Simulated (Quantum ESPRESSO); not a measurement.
NaBi:

```
CELL_PARAMETERS angstrom
3.40520 0.00000 0.00000
0.00000 3.40520 0.00000
0.00000 0.00000 4.86714
ATOMIC_POSITIONS crystal
Bi 0.00000 0.00000 0.00000
Na 0.50000 0.50000 0.50000
```

The cell is a database's computed one.

* Program: Quantum ESPRESSO 7.5
* Task: single point
* Functional: PBE
* Potentials or basis: SSSP 1.3 efficiency PBE
* Cutoff: 748 eV
* Density cutoff: 5987 eV
* k mesh: 8 × 8 × 6
* Occupations: fermi-dirac, width 0.05 eV
* Spin: no spin polarisation

On this cell: pressure 0.8 GPa; largest force under 0.003 eV/Å; band gap on the k mesh none (metal or under the smearing width).

The same run follows on a disturbed copy (atoms moved at random, drawn with an rms of 0.05 Å):

```xyz
2
Lattice="3.4052 0.0000 0.0000 0.0000 3.4052 0.0000 0.0000 0.0000 4.8671" Properties=species:S:1:pos:R:3 pbc="T T T"
Bi    0.0341    0.0124   -0.0168
Na    1.7238    1.7146    2.4528
```

Q: What does the disturbed cell give?

A: The energy (extrapolated to zero smearing) moves by +0.7 meV/atom; pressure 0.8 GPa; largest force 0.073 eV/Å; band gap on the k mesh none (metal or under the smearing width).

Forces in eV/Å, atoms in the order of the input:
```
Bi  -0.011  0.000  0.072
Na   0.011  0.000 -0.072
```

Stress tensor (GPa, compression positive):
```
 0.91  0.00 -0.01
 0.00  0.91  0.00
-0.01  0.00  0.58
```

Caveats: spin-orbit coupling is left out, which moves the levels of the heavy elements.

Cost: of two timed runs behind this (PBE single point; inputs of 2 atoms), the shorter took 42 s of wall time and the longer 1.9 min, on one thread of Arm Neoverse V1. Launch command: `OMP_NUM_THREADS=1 pw.x -in pw.in > pw.out`. The hosts were shared, so the times are rough.
